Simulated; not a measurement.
Ni3Ge:

```xyz
4
Lattice="3.5303 0.0000 0.0000 0.0000 3.5303 0.0000 0.0000 0.0000 3.5303" Properties=species:S:1:pos:R:3 pbc="T T T"
Ge    0.0000    0.0000    0.0000
Ni    1.7652    1.7652    0.0000
Ni    0.0000    1.7652    1.7652
Ni    1.7652    0.0000    1.7652
```

The cell comes from a database or a generator and needn't be the stable form of this composition.

```yaml
Program: an electronic-structure code
Task: single point
Functional: PBE
Potentials_or_basis: built-in PAW
Cutoff: "420 eV (not typed: the program's choice for these potentials)"
k_mesh: 8 × 8 × 8
Occupations: fermi-dirac, width 0.05 eV
Spin: collinear spin, ferromagnetic start
Starting_moments: "[0.0, 1.0, 1.0, 1.0] μB"
```

On this cell: pressure 8.5 GPa; largest force zero by symmetry; net moment 0.00 μB per cell; band gap on the k mesh none (metal or under the smearing width).

The same run follows on a disturbed copy (atoms moved at random, drawn with an rms of 0.05 Å):

```xyz
4
Lattice="3.5303 0.0000 0.0000 0.0000 3.5303 0.0000 0.0000 0.0000 3.5303" Properties=species:S:1:pos:R:3 pbc="T T T"
Ge    0.0523    0.0217   -0.0148
Ni    1.7322    1.7644    0.0125
Ni   -0.0162    1.7548    1.7698
Ni    1.7207    0.0088    1.7539
```

Question: What changes?

Answer: The energy (extrapolated to zero smearing) moves by +10.4 meV/atom; pressure 9.1 GPa; largest force 0.724 eV/Å; net moment 0.00 μB per cell; band gap on the k mesh none (metal or under the smearing width).

Forces in eV/Å, atoms in the order of the input:
```
Ge  -0.688 -0.215  0.069
Ni   0.458  0.160 -0.163
Ni  -0.331  0.239 -0.022
Ni   0.561 -0.185  0.116
```

Stress tensor (GPa, compression positive):
```
 9.11  0.10 -0.03
 0.10  9.07 -0.08
-0.03 -0.08  9.12
```

Caveats: the starting moments weren't kept.

Time and hardware: of two timed runs behind this (PBE single point; inputs of 4 atoms), the shorter needed 10 s of wall time and the longer 2.4 min, on 2 threads of Arm Neoverse N1. Launch command: `dft run input.yaml --threads 2 --pin off --max-ram 5120MiB --backend cpu --events-out ev --progress --plain --runs-dir out`. The hosts were shared with other jobs. The program was a development build.
